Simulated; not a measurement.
## InTe: pressure against volume

InTe, Fm-3m, a = 6.285 Å. The structure is a COD entry; whether it is the stable form wasn't checked. The program: PBE, PAW, 420 eV, Γ-centred 12×12×12 mesh on 2 atoms, Gaussian smearing 0.10 eV; no spin polarisation. Symmetry fixes shape and atoms, so the cell is only scaled; pressure is positive in compression.

| V (Å³/atom) | P (GPa) |
| --- | --- |
| 27.312 | 7.02 |
| 28.243 | ? |
| 29.174 | 2.89 |
| 30.106 | 1.33 |
| 31.037 | 0.03 |
| 31.968 | -1.05 |
| 32.899 | -1.95 |
| 34.140 | -2.92 |

**Question.** Take V0 = 31.037 Å³/atom, count pressures from its P0 = 0.03 GPa, fit the third-order Birch–Murnaghan form to the other rows, and predict the missing pressure.

**Answer.** With the Eulerian strain f = ½[(V0/V)^(2/3) − 1] and y = (P − P0)/[3f(1 + 2f)^(5/2)], the form is the line y = B0 + 1.5 B0 (B0′ − 4) f. Rows (f, y): 0.04449, 42.3; 0.02107, 40.8; 0.01026, 40.1; -0.00976, 38.7; -0.01905, 38.2; -0.03078, 37.4. Means f = 0.002705, y = 39.583; Σ(Δf)² = 0.003890, ΣΔfΔy = 0.2540; the slope is their ratio. y = 39.41 + 65.29 f GPa, so B0 = 39.4 GPa and B0′ = 4 + 2 × (65.29)/(3 × 39.41) = 5.10. At V = 28.243, f = 0.03245, y = 41.53 and P = 4.76 GPa. The run gave 4.78 GPa, so the fit is 0.02 GPa too low, a small miss on the scale of the series.

Wall times with 2 atoms in the input, where recorded: PBE single point (7 runs), 3.5 to 4.7 s each on one thread (processor not recorded); PBE cell relaxation, 16 s on one thread of Arm Neoverse V2. This isn't a like-for-like benchmark. Some hosts were shared, so the times are rough. The program was a development build.
